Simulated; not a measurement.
The system is MnH2O2 (Pyrochroite).

```
CELL_PARAMETERS angstrom
3.25000 0.00000 0.00000
-1.62500 2.81458 0.00000
0.00000 0.00000 4.48000
ATOMIC_POSITIONS crystal
Mn 0.00000 0.00000 0.00000
O 0.66667 0.33333 0.77400
O 0.33333 0.66667 0.22600
H 0.66667 0.33333 0.55400
H 0.33333 0.66667 0.44600
```

Program: an electronic-structure code. Alike in all runs: task single point; level PBE; potentials or basis built-in PAW; cell as given; k mesh 8 × 8 × 5; cutoff (eV) 420; smearing fermi-dirac 0.05 eV. Hardware: 2 threads of Intel(R) Xeon(R) Platinum 8259CL CPU @ 2.50GHz (Skylake/Cascade Lake), with other jobs on the host.

Order these runs on this cell by their wall time, lowest first.
A. spin collinear, ferromagnetic start; fixed moment (μB) 2.0
B. spin collinear, program default start; fixed moment (μB) 0.0
C. spin collinear, ferromagnetic start; fixed moment (μB) 1.0

B (1.5 s), A (3.5 s), C (15 s).

Caveats: the total moment is fixed, so each spin has its own Fermi level; a cell with one magnetic atom can't hold antiferromagnetic order, which such compounds often take (some runs).
